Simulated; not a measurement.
**BPO4 (I-4) from LDA to hybrids**

All numbers come from an electronic-structure code. The values are computed, spin-unpolarised, and not measurements.

BPO4 (started from an entry of an open crystallographic database), relaxed with r2SCAN. It is tetragonal, I-4 (No. 82); a = 4.352 Å, c = 6.658 Å in the conventional setting, 10.51 Å³ an atom. B has 4 O at 1.46 Å; P has 4 O at 1.53 Å; O has 1 B at 1.46 Å and 1 P at 1.53 Å.

```
CELL_PARAMETERS angstrom
-2.17586 2.17586 3.32893
2.17586 -2.17586 3.32893
2.17586 2.17586 -3.32893
ATOMIC_POSITIONS crystal
B 0.75000 0.25000 0.50000
P 0.00000 0.00000 0.00000
O 0.38552 0.26563 0.39742
O 0.73437 0.13178 0.11989
O 0.86822 0.98810 0.60258
O 0.01190 0.61448 0.88011
```

Relaxed lattice by functional, symmetry kept:

| functional | k mesh | a (Å) | c (Å) | volume (Å³/atom) |
| --- | --- | --- | --- | --- |
| PBE | 8×8×8 | 4.434 | 6.710 | 10.99 |
| r2SCAN | 8×8×8 | 4.352 | 6.658 | 10.51 |
| PBEsol | 8×8×8 | 4.380 | 6.666 | 10.66 |
| LDA | 8×8×8 | 4.313 | 6.621 | 10.26 |

On this one geometry the levels give:

| level | k mesh | gap (eV) | kind | edges | least direct gap (eV) | rough cost |
| --- | --- | --- | --- | --- | --- | --- |
| LDA | 8×8×8 | 7.33 | indirect | M → Γ | 7.55 | 14 core-seconds |
| PBE | 8×8×8 | 7.56 | indirect | M → Γ | 7.78 | 23 core-seconds |
| r2SCAN | 8×8×8 | 8.26 | indirect | M → Γ | 8.47 | 40 core-seconds |
| r2SCANh | 6×6×6 | 9.23 | indirect | M → Γ | 9.45 | 9 core-minutes |
| HSE06 | 6×6×6 | 9.52 | indirect | M → Γ | 9.75 | 7 core-minutes |
| DDH-PBE0 | 6×6×6 | 11.74 | indirect | M → Γ | 11.99 | 8 core-minutes |
| PBE0 | 6×6×6 | 10.29 | indirect | M → Γ | 10.53 | 6 core-minutes |

PBE: smearing of 0.02 eV; the others have fixed occupations.
Wave cutoffs: 420 eV, 500 eV (r2SCAN, r2SCANh).
Costs come from shared machines and give only the order; PBE's includes the band path. The runs had 4 threads of Intel(R) Xeon(R) Platinum 8259CL CPU @ 2.50GHz (Skylake/Cascade Lake) (shared host).

HSE06 gives an indirect gap of 9.52 eV, from M to Γ; the least direct gap is 9.75 eV at Γ.

r2SCAN covers 36 % of the step from PBE to HSE06, while HSE06 needs about 10 times r2SCAN's cost (on a coarser mesh). All these functionals give a gap of the same kind, indirect.

On the PBEsol cell (a = 4.380 Å, c = 6.666 Å), with PBEsol: All optical modes at Γ are real, from 225 to 1099 cm⁻¹ without the longitudinal term; this says nothing of other wave vectors. With the long-range field the highest mode reaches 1248 cm⁻¹. The electronic dielectric tensor ε∞ is 2.64 along x and y, 2.66 along z. With the ions relaxed, ε⁰ is 4.8 along x and y, 5.2 along z. Born charges, averaged over directions: B +2.76, P +3.74, O -1.62 e.
